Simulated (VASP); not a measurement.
# CdTe: single point with PBE+D3(BJ)

The system is CdTe.

```xyz
2
Lattice="0.0000 3.2050 3.2050 3.2050 0.0000 3.2050 3.2050 3.2050 0.0000" Properties=species:S:1:pos:R:3 pbc="T T T"
Te    4.7861    4.8412    4.8250
Cd   -0.0088    0.0335    0.0449
```

The cell isn't the ideal one: atoms moved at random, drawn with an rms of 0.05 Å.

- Program: VASP 6.6.1
- Task: single point
- Functional: PBE
- Dispersion: D3(BJ)
- Potentials or basis: VASP PAW PBE potentials, release 64 (Te, Cd)
- Cutoff: 520 eV
- k mesh: 7 × 7 × 7
- Occupations: gaussian, width 0.01 eV
- Spin: non-collinear spin, zero start, spin-orbit coupling
- Starting moments: [[0.0, 0.0, 0.0], [0.0, 0.0, 0.0]] μB
- Dipole correction: no
- Further INCAR settings: ALGO = Normal; EDIFF = 1e-06; NBANDS = 30

```
Pressure                                              : 2.4 GPa
Largest force                                         : 0.160 eV/Å
Net moment                                            : 0.00 μB per cell
Valence electrons inside the program's atomic spheres : Te 3.45; Cd 10.35
Dispersion energy per atom                            : -0.355 eV
```

Forces on the atoms (eV/Å):
```
Te   0.067 -0.007  0.145
Cd  -0.067  0.007 -0.145
```

Stress tensor (GPa, compression positive):
```
 2.44 -0.53  0.02
-0.53  2.45 -0.25
 0.02 -0.25  2.43
```

Moments on the atoms (μB; x, y, z):
```
Te  0.00 0.00 0.00
Cd  0.00 0.00 0.00
```

It took 10 min on 1 thread of Intel(R) Xeon(R) 6975P-C (Granite Rapids) (shared host), peak memory 1.1 GiB.
